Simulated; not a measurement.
## Ge: the effect of functional

Ge:

```xyz
2
Lattice="1.5076 -2.6288 0.0000 1.5076 2.6288 0.0000 0.0000 0.0000 4.7898" Properties=species:S:1:pos:R:3 pbc="T T T"
Ge    1.5076    0.8757    1.1975
Ge    1.5076   -0.8757    3.5924
```

This isn't the form of Ge at room conditions, which is diamond.

The cell isn't the ideal one: volume scaled by 1.04.

Alike in all runs:

| Property | Result |
| --- | --- |
| Program | unnamed code |
| Task | single point |
| Potentials or basis | all-electron LAPW, scalar-relativistic |
| Basis error allowed | 0.001 eV/atom |
| k mesh | 10 × 10 × 6 |
| Occupations | fermi-dirac, width 0.05 eV |
| Spin | no spin polarisation |

Task: One run gave: pressure -0.8 GPa. Which functional did it use?
A. PBEsol
B. LDA
C. r2SCAN

Result: C.

```tsv
functional	cutoff	pressure (GPa)
LDA	193 eV (chosen from the basis error)	-3.9
PBEsol	193 eV (chosen from the basis error)	-2.3
r2SCAN	192 eV (chosen from the basis error)	-0.8
```

Wall times with 2 atoms in the input: PBEsol single point, 16 s; LDA single point, 16 s; r2SCAN single point, 22 s. They ran on one thread of AMD EPYC 7R43 (Zen 3). Each time covers all that its run computed. The hosts were shared with other jobs. The program was a development build.
